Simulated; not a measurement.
Runs of the program on MnGaGe. Symmetry: P4/nmm, No. 129, tetragonal system. The conventional cell has a = 3.946 Å, b = 3.946 Å, c = 5.911 Å, α = 90.00°, β = 90.00°, γ = 90.00°. Around Ge (site symmetry 4mm) lie 5 Ga at 2.50 to 2.79 Å and 4 Mn at 2.58 Å. Ga (site symmetry 4mm) has 5 Ge at 2.50 to 2.79 Å and 4 Mn at 2.64 Å as nearest neighbours. Around Mn (site symmetry -4m2) lie 4 Ge at 2.58 Å and 4 Ga at 2.64 Å and 4 Mn at 2.79 Å. The cell is a database's computed one.

| spin | k mesh | gap on the mesh (eV) | pressure (GPa) | moment (μB) | largest force (eV/Å) |
| --- | --- | --- | --- | --- | --- |
| collinear, ferromagnetic start | 7 × 7 × 5 | none | -6.2 | 4.20 | 0.31 |
| non-collinear, random start | 5 × 5 × 4 | none | -6.1 | 4.17 | (a) |
| collinear, random start | 7 × 7 × 5 | none | -6.2 | 4.20 | 0.31 |
| collinear, ferrimagnetic start | 7 × 7 × 5 | none | -6.2 | 4.20 | 0.31 |

Alike in all rows: task single point; level PBEsol; potentials or basis built-in PAW; cell as given; cutoff (eV) 420; smearing fermi-dirac 0.05 eV.

Problem. Estimate the missing entries.

Solution. (a) 0.34.

Caveats: the PAW data sets come from PBE, with cores solved anew for the run's functional, which leaves a small shift of forces and pressure; the starting moments weren't kept (some runs).

A k mesh can miss the band edges, and the runs leave out spin-orbit coupling on Ga, Ge.

A gap of «none» marks a metal or a gap under the smearing width.

Cost: 4 timed runs behind this (PBEsol single point; inputs of 6 atoms) took 5.3 to 17 s of wall time each, on 2 threads of AMD EPYC 9R45 (Zen 5). Launch command: `dft run input.yaml --threads 2 --pin off --max-ram 5632MiB --backend cpu --events-out ev --progress --plain --runs-dir out`. The hosts were shared, and the program was a development build.
